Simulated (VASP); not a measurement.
# RbCl: forms and broadenings of the independent-particle spectrum

RbCl, Fm-3m (no. 225), 2 atoms in the cell. PBE, independent-particle dielectric function; PAW potentials Rb_sv, Cl (PBE set).

## Input

INCAR.step1:
```
SYSTEM = RbCl
  PREC = Accurate
  ENCUT = 300
  ISMEAR = 0
  SIGMA = 0.02
  EDIFF = 1E-8
  LASPH = .True.
  KPAR = 4
  LWAVE = .False.
  LCHARG = .False.
  LEPSILON = .True.
```

INCAR.step2, as INCAR.step1 but for:
```
- LWAVE = .False.
- LEPSILON = .True.
+ LWAVE = .True.
+ NBANDS = 40
```

INCAR.step3, as INCAR.step2 but for:
```
- EDIFF = 1E-8
- LWAVE = .True.
+ EDIFF = 1E-7
+ LWAVE = .False.
+ LOPTICS = .True.
+ NEDOS = 2000
+ CSHIFT = 0.1
+ ALGO = None
+ NELM = 1
+ ISTART = 1
```

INCAR.step4, as INCAR.step3 but for:
```
+ LNABLA = .True.
```

INCAR.step5, as INCAR.step4 but for:
```
- LNABLA = .True.
+ LPEAD = .True.
+ IPEAD = 1
```

INCAR.step6, as INCAR.step5 but for:
```
- IPEAD = 1
+ IPEAD = 3
```

INCAR.step7 changes the same tag again: IPEAD = 4.

INCAR.step8, as INCAR.step7 but for:
```
- CSHIFT = 0.1
- LPEAD = .True.
- IPEAD = 4
+ CSHIFT = 0.5
```

INCAR.step9, as INCAR.step8 but for:
```
- CSHIFT = 0.5
+ CSHIFT = 0.03
```

INCAR.step10 changes the same tag again: CSHIFT = 0.2.

INCAR.step11, as INCAR.step10 but for:
```
- ISMEAR = 0
- CSHIFT = 0.2
+ ISMEAR = -5
+ CSHIFT = 0.1
```

INCAR.step12, as INCAR.step11 but for:
```
- ISMEAR = -5
- SIGMA = 0.02
+ ISMEAR = 0
+ SIGMA = 0.2
```

INCAR.step13, as INCAR.step12 but for:
```
- SIGMA = 0.2
+ SIGMA = 0.02
+ OMEGAMAX = 12
```

INCAR.step14, as INCAR.step13 but for:
```
- OMEGAMAX = 12
+ OMEGAMAX = 60
```

KPOINTS:
```
k-points
0
Gamma
  10 10 10
```

POSCAR:
```
RbCl
1.0
    0.0000000000      3.2740000000      3.2740000000
    3.2740000000      0.0000000000      3.2740000000
    3.2740000000      3.2740000000      0.0000000000
Rb Cl
1 1
Direct
    0.0000000000      0.0000000000      0.0000000000
    0.5000000000      0.5000000000      0.5000000000
```

Commands (each step's output is kept before the next begins):
```
cat potpaw_PBE.64/Rb_sv/POTCAR potpaw_PBE.64/Cl/POTCAR > POTCAR
cp INCAR.step1 INCAR
mpirun -np 4 vasp_std > vasp.out
rm WAVECAR CHG
cp INCAR.step2 INCAR
mpirun -np 4 vasp_std > vasp.out
cp INCAR.step3 INCAR
mpirun -np 4 vasp_std > vasp.out
cp INCAR.step4 INCAR
mpirun -np 4 vasp_std > vasp.out
cp INCAR.step5 INCAR
mpirun -np 4 vasp_std > vasp.out
cp INCAR.step6 INCAR
mpirun -np 4 vasp_std > vasp.out
cp INCAR.step7 INCAR
mpirun -np 4 vasp_std > vasp.out
cp INCAR.step8 INCAR
mpirun -np 4 vasp_std > vasp.out
cp INCAR.step9 INCAR
mpirun -np 4 vasp_std > vasp.out
cp INCAR.step10 INCAR
mpirun -np 4 vasp_std > vasp.out
cp INCAR.step11 INCAR
mpirun -np 4 vasp_std > vasp.out
cp INCAR.step12 INCAR
mpirun -np 4 vasp_std > vasp.out
cp INCAR.step13 INCAR
mpirun -np 4 vasp_std > vasp.out
cp INCAR.step14 INCAR
mpirun -np 4 vasp_std > vasp.out
```

## Result

- Direct gap on the mesh (eV): 5.05
- Gap on the mesh (eV): 5.05
- Bands: 40

One ground state, settings moved in the last step alone:

| Settings | ε at zero frequency | Mean energy of the absorption, weighted by Im ε (eV) | Time (s) |
|---|---|---|---|
| longitudinal form, CSHIFT 0.1 | 2.60 | 12.69 | 3 |
| transversal form (LNABLA) | 2.82 | 12.68 | 4 |
| finite differences (LPEAD), order 1 | 2.58 | 12.73 | 6 |
| finite differences (LPEAD), order 3 | 2.60 | 12.69 | 10 |
| finite differences (LPEAD), order 4 | 2.60 | 12.69 | 10 |
| CSHIFT 0.5 | 2.60 | 12.57 | 3 |
| CSHIFT 0.2 | 2.60 | 12.65 | 3 |
| tetrahedron method | 2.60 | 12.70 | 3 |
| SIGMA 0.2 | 2.60 | 12.68 | 3 |
| OMEGAMAX 12, which cuts the spectrum short | 1.98 | – | 4 |
| OMEGAMAX 60 | 2.60 | 12.69 | 5 |

The mean energy covers the spectrum up to 20 eV.

On the same mesh, density-functional perturbation theory with local fields gives ε = 2.36.

VASP 6.6.1 took 209 s on 4 cores (Intel Xeon Platinum 8488C (Sapphire Rapids)), a shared host.
